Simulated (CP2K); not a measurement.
## Si2Ni under changes of volume

One of the cells (13.166 Å³/atom); the others are scaled copies at fixed shape and fractional positions:

```xyz
3
Lattice="3.8226 0.0000 0.0000 1.9113 3.3105 0.0000 1.9113 1.1035 3.1212" Properties=species:S:1:pos:R:3 pbc="T T T"
Ni    0.0000    0.0000    0.0000
Si    5.7339    3.3105    2.3409
Si    1.9113    1.1035    0.7803
```

```yaml
Program: CP2K 2026.2
Functional: LDA
Potentials_or_basis: GTH_POTENTIALS Ni GTH-PADE-q18, Si GTH-PADE-q4; TZVP-MOLOPT-SR-GTH, TZVP-MOLOPT-PBE-GTH basis
Density_cutoff: 8163 eV
k_mesh: 9 × 9 × 9
Occupations: fermi-dirac, width 0.01 eV
Spin: collinear spin, ferromagnetic start
Starting_moments: "[1.0, 0.0, 0.0] μB"
```

| volume (Å³/atom) | energy over the lowest point (meV/atom) | pressure (GPa) |
| --- | --- | --- |
| 12.376 | 5.41 | 4.9 |
| 12.639 | 0.07 | 1.7 |
| 12.902 | 0.00 | -1.7 |
| 13.166 | 5.44 | -4.8 |
| 13.429 | ? | ? |
| 13.692 | 30.11 | -10.1 |
| 13.956 | 48.54 | -12.3 |

Question: What does the run at 13.429 Å³/atom give?

Answer: Energy over the lowest point 15.64 meV/atom; pressure -7.6 GPa.

Worked out: A Birch-Murnaghan fit of order 3 (a polynomial in V^(-2/3)) to the other rows has its minimum at 12.76 Å³/atom with B0 = V·E''(V) = 161 GPa and B' = 3.3. It gives 15.58 meV/atom at 13.429 Å³/atom, against the run's 15.64, and -dE/dV = -7.5 GPa, against -7.6.

Energies are extrapolated to zero smearing.

Caveats: the basis of atomic orbitals isn't converged, which shifts pressures, moduli and gaps.

Run times: 7 timed runs behind this (LDA single point; inputs of 3 atoms) needed 92 s to 2.3 min of wall time each (median 1.7 min), on one thread of Arm Neoverse V2. Launch command: `OMP_NUM_THREADS=1 cp2k.psmp -i si2ni_eos.inp -o si2ni_eos.out`. The hosts were shared with other jobs, which can slow a run.
